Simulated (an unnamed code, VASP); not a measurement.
**CdTe in VASP and in the unnamed code**

The input INCAR:

```
PREC     = Accurate       # precision mode
ENCUT    = 520            # plane-wave cutoff, eV
EDIFF    = 1E-6           # SCF threshold, eV
ISMEAR   = 0              # smearing method
SIGMA    = 0.05           # smearing width, eV
LREAL    = F              # projectors in reciprocal space
LASPH    = T              # aspherical terms in the spheres
NELM     = 100            # most SCF steps
ALGO     = Normal         # electronic algorithm
ISIF     = 2              # what is computed and relaxed
LWAVE    = F              # write WAVECAR
LCHARG   = T              # write CHGCAR
GGA      = PE             # functional
LELF     = T              # ELF
LVHAR    = T            
NBANDS   = 26             # bands
```

Contents of KPOINTS:

```
regular mesh
0
Gamma
  8 8 6
```

File POSCAR:

```
CdTe
1.0
    0.0000000000     -3.3086867292     -3.3086867292
    0.0000000000      3.3086867292     -3.3086867292
    6.6173734584      0.0000000000      0.0000000000
Cd Te
2 2
Direct
    0.5914260021      0.5000000000      0.5000000000
   -0.0914260021      0.0000000000      0.0000000000
    0.0658083191      0.5000000000      0.2500000000
    0.4341916809      0.0000000000      0.7500000000
```

Input for the unnamed code:

```yaml
crystal:
  lattice:
    - [0.0, -3.3086867292, -3.3086867292]
    - [0.0, 3.3086867292, -3.3086867292]
    - [6.6173734584, 0.0, 0.0]
  atoms:
    - { symbol: Cd, position: [0.5914260021, 0.5, 0.5] }
    - { symbol: Cd, position: [-0.0914260021, 0.0, 0.0] }
    - { symbol: Te, position: [0.0658083191, 0.5, 0.25] }
    - { symbol: Te, position: [0.4341916809, 0.0, 0.75] }
basis:
  ecutwfc: 420
kpoints:
  mp_grid: { grid: [8, 8, 6] }
hamiltonian:
  xc: pbe
scf:
  occupations: { method: gaussian, width: 0.05 }
output:
  forces: true
  stress: true
  eigenvalues: true
```

Change from the starting cell: mode 4 frozen in at -0.302 Å and mode 5 at -0.302 Å (largest displacements).

Alike in both runs: task single point; functional PBE; k mesh 8 × 8 × 6; occupations gaussian, width 0.05 eV; no spin polarisation.

|  | VASP | unnamed code |
| --- | --- | --- |
| version | VASP 6.6.1 | unnamed code |
| potentials or method | VASP PAW PBE potentials, release 64 (Cd, Te) | scalar-relativistic, plane waves, PAW |
| plane-wave cutoff (eV) | 520 | 420 |
| valence electrons in the cell | 36 | 72 |

The unnamed code gave:

| Property | Result |
| --- | --- |
| gap on the k mesh at the Fermi level (eV) | 0.44 |
| least direct gap on the mesh (eV) | 0.44 |
| pressure (GPa) | -0.8 |
| largest component of the traceless stress (GPa) | 0.73 |
| rms of the force components (eV/Å) | 0.271 |

Question: Which values does VASP return?

Answer: gap on the k mesh at the Fermi level (eV): 0.44; least direct gap on the mesh (eV): 0.44; pressure (GPa): -0.7; largest component of the traceless stress (GPa): 0.75; rms of the force components (eV/Å): 0.272.

Atom by atom the forces differ by 0.007 eV/Å (rms over components). The two sets of potentials don't hold the same shells in valence.

Caveats: spin-orbit coupling is left out, which moves the levels of the heavy elements.

Run times:

|  | VASP | unnamed code |
| --- | --- | --- |
| wall time | not given | 44 s |
| run on | 1 core | 1 thread |
| processor | AMD EPYC 9R45 (Zen 5) | Arm Neoverse V2 |
| launch command | `mpirun -np 1 vasp_std > vasp.out` | `dft run input.yaml --threads 1 --pin off --max-ram 2048MiB --backend cpu --events-out ev --progress --plain --runs-dir out` |

Each run was timed once on a host shared with other jobs, which can slow it. A run may also have computed things that aren't shown. The unnamed code was a development build. These times show the scale of the cost.
